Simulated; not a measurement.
# Moments in MnRh

```xyz
2
Lattice="2.7789 0.0000 0.0000 0.0000 2.7789 0.0000 0.0000 0.0000 3.5600" Properties=species:S:1:pos:R:3 pbc="T T T"
Mn    0.0000    0.0000    0.0000
Rh    1.3895    1.3895    1.7800
```

Atoms are numbered in the order listed.

The cell comes from COD entry 1538826, which wasn't checked; take it as a given geometry.

The magnetic state is the one reached from the start moments; no search over orders was made, so it needn't be the ground state.

Method: DFT, PBE, all-electron LAPW, scalar-relativistic.

The runs use a Γ-centred 12×12×9 k mesh, Fermi–Dirac smearing of 0.05 eV, basis error target 0.5 meV/atom. PBE unless a row says otherwise.

Energies are extrapolated to zero smearing; site moments are those inside atomic spheres.

```csv
run,E − E(first) (meV/atom),spin moment Mn1 (μB),cell spin moment (μB),gap (eV),P (GPa)
ferromagnetic start,0,?,3.43,none,0.7
no spin polarisation,?,0,0,none,?
spin-orbit coupling on,–,–,3.42,none,0.7
```

Question: What belongs in the row "no spin polarisation", column "P (GPa)"?

Answer: -20.3.

Question: Fill in "E − E(first) (meV/atom)" for the row "no spin polarisation".

Answer: 235.

Question: Fill in "spin moment Mn1 (μB)" for the row "ferromagnetic start".

Answer: 3.31.

From all-electron PAW (datasets made for this crystal), the contact spin densities (averaged over the Thomson radius about each nucleus) in the first state are Mn1 -2.86, Rh2 -5.74 e/Å³ (up less down).

Question: What Fermi-contact hyperfine field is that at Rh2?

Answer: B = (2μ0/3) μB ρs(0) = 7.769 T·Å³ × (-5.74) = -44.6 T, opposed to the magnetisation of the spin-up electrons. Orbital and dipolar fields aren't included.

Cost: 4 timed runs behind this (inputs of 2 atoms) needed 26 s to 4.4 min of wall time each, on one thread (processor not recorded). The program was a development build.
